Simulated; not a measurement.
**Does relaxation matter for the field gradients of Li2ZnCl4?**

Start: a COD entry.

Space group Pnma (No. 62); a = 12.7760, b = 7.4176, c = 6.1110 Å.

```csv
site,Wyckoff,site symmetry,x,y,z
Li1,4a,-1,0.0000,0.0000,0.0000
Li5,4c,.m.,0.2690,0.2500,0.9860
Zn,4c,.m.,0.0902,0.2500,0.4174
Cl13,4c,.m.,0.0916,0.2500,0.7828
Cl17,4c,.m.,0.4271,0.2500,0.2423
Cl21,8d,1,0.1672,0.0067,0.2522
```

One atom of each set is listed.

Level of theory: DFT, PBE, plane waves and PAW, scalar-relativistic, 420 eV cutoff, Γ-centred 3×4×5 k-points, Fermi–Dirac smearing 0.02 eV.

The largest force at the start is 0.23 eV/Å. Relaxing the ions at fixed cell moves them by 0.045 Å at most (atom 8, Li) and 0.027 Å rms. End positions:

Li1 (0.0000, 0.0000, 0.0000)
Li5 (0.2698, 0.2500, 0.9933)
Zn (0.0890, 0.2500, 0.4175)
Cl13 (0.0896, 0.2500, 0.7858)
Cl17 (0.4260, 0.2500, 0.2467)
Cl21 (0.1658, 0.0068, 0.2499)

| site | moved (Å) | first shell before | first shell after | V_zz before (10²¹ V/m²) | η before |
| --- | --- | --- | --- | --- | --- |
| Li1 | 0.000 | 6 Cl at 2.56–2.63 Å | 6 Cl at 2.54–2.61 Å | 0.021 | 0.88 |
| Li5 | 0.045 | 6 Cl at 2.52–2.76 Å | 6 Cl at 2.53–2.73 Å | 0.032 | 0.37 |
| Zn | 0.015 | 4 Cl at 2.23–2.30 Å | 4 Cl at 2.25–2.31 Å | -1.83 | 0.45 |
| Cl13 | 0.032 | 1 Zn at 2.23 Å, 3 Li at 2.56–2.58 Å | 1 Zn at 2.25 Å, 3 Li at 2.54–2.63 Å | 12.09 | 0.08 |
| Cl17 | 0.030 | 1 Zn at 2.30 Å, 3 Li at 2.56–2.61 Å | 1 Zn at 2.31 Å, 3 Li at 2.53–2.59 Å | 8.77 | 0.38 |
| Cl21 | 0.023 | 1 Zn at 2.29 Å, 3 Li at 2.52–2.76 Å | 1 Zn at 2.29 Å, 3 Li at 2.55–2.73 Å | 9.51 | 0.24 |

Q: What are V_zz and η after the relaxation?

A: 

```csv
site,V_zz after,η after,change of V_zz
Li1,0.023,0.56,0.00
Li5,0.028,0.05,0.00
Zn,-1.80,0.58,+0.03
Cl13,12.27,0.06,+0.18
Cl17,8.75,0.38,-0.02
Cl21,9.51,0.24,0.00
```

The largest change of V_zz is on Cl13, from 12.09 to 12.27. In per cent, |V_zz| changes by -2 on Zn, 0 to +2 on Cl (all sites that start above 0.5).

Run times: of two timed runs behind this (inputs of 28 atoms), the shorter needed 2.8 min of wall time and the longer 7.4 min, on one thread of Arm Neoverse V1. Launch command: `dft run input.yaml --threads 1 --pin off --max-ram 3072MiB --backend cpu --events-out ev --progress --plain --runs-dir out`. The hosts were shared with other jobs. The program was a development build.
